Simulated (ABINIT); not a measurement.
HgS, 2 atoms in the cell. Symmetry: F-43m, No. 216, cubic system. The conventional cell has a = 5.852 Å, b = 5.852 Å, c = 5.852 Å, α = 90.00°, β = 90.00°, γ = 90.00°. Hg (site symmetry -43m) has 4 S at 2.53 Å as nearest neighbours. Around S (site symmetry -43m) lie 4 Hg at 2.53 Å. Measurements of this composition are mostly on another form, of space group No. 152.

| Item | Value |
| --- | --- |
| Program | ABINIT 10.8.3 (patched build) |
| Task | equation of state |
| Functional | PBE |
| Potentials or basis | JTH PAW PBE v2.0 |
| Cutoff | 544 eV |
| k mesh | 8 × 8 × 8 |
| Occupations | fermi-dirac, width 0.05 eV |
| Spin | no spin polarisation |
| Fine-grid cutoff | 1088.46 eV |
| Exchange and correlation inside the PAW spheres | full angular mesh (pawxcdev 0, this build's default; the released program takes 1) |

Potentials or basis: JTH PAW PBE v2.0.

The run is started by

```sh
$ abinit run.abi > log 2>&1
```

Hardware: 1 thread of Intel(R) Xeon(R) Processor @ 2.70GHz, with other jobs on the host.

How long does it take, and how much memory?

Wall time 2.9 min on 1 thread of Intel(R) Xeon(R) Processor @ 2.70GHz, with other jobs on the host, peak memory 0.17 GiB. Counts: scf iterations 112, mpi ranks 1, k points 29, bands 13, plane waves 1374.
